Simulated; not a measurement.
Runs of the program on KNiF3. The structure is cubic, space group Pm-3m (No. 221). The conventional cell has a = 4.000 Å, b = 4.000 Å, c = 4.000 Å, α = 90.00°, β = 90.00°, γ = 90.00°. Ni (site symmetry m-3m) is surrounded by 6 F at 2.00 Å. Around K (site symmetry m-3m) lie 12 F at 2.83 Å. F (site symmetry 4/mmm) is surrounded by 2 Ni at 2.00 Å.

```tsv
cell	target pressure (GPa)	gap on the mesh (eV)	pressure (GPa)	moment (μB)
relaxed to 10 GPa	10	0.33	10.0	1.99
relaxed to 30 GPa	30	none	30.0	(a)
relaxed	0	0.55	0.0	2.00
relaxed to 20 GPa	20	none	20.0	1.92
relaxed to 2 GPa	2	0.51	2.0	2.00
relaxed to 5 GPa	5	(b)	5.0	2.00
```

Alike in all rows: task relaxation of cell and atoms; level PBEsol; potentials or basis built-in PAW; spin collinear, ferromagnetic start; k mesh 7 × 7 × 7; cutoff (eV) 420; smearing fermi-dirac 0.05 eV.

Estimate the missing entries.

(a) 1.53; (b) 0.44.

Caveats: the plane-wave basis is chosen anew once the cell has moved, so the energies of steps on either side of that aren't comparable; a cell with one magnetic atom can't hold antiferromagnetic order, which such compounds often take; the PAW data sets come from PBE, with cores solved anew for the run's functional, which leaves a small shift of forces and pressure; odd divisions of the mesh miss points on the zone boundary, where band edges often lie, so the gap on the mesh can be too wide (some runs); semilocal functionals often make such compounds metallic where correlation or magnetic order opens a gap, which also shifts bond lengths (some runs).

A k mesh can miss the band edges.

A gap of «none» marks a metal or a gap under the smearing width.

Time and hardware: 6 timed runs behind this (PBEsol cell relaxation; inputs of 5 atoms) took 9.2 to 25 s of wall time each (median 20 s), on 2 threads of Arm Neoverse V2. Launch command: `dft run input.yaml --threads 2 --pin off --max-ram 5632MiB --backend cpu --events-out ev --progress --plain --runs-dir out`. The hosts were shared with other jobs. The program was a development build.
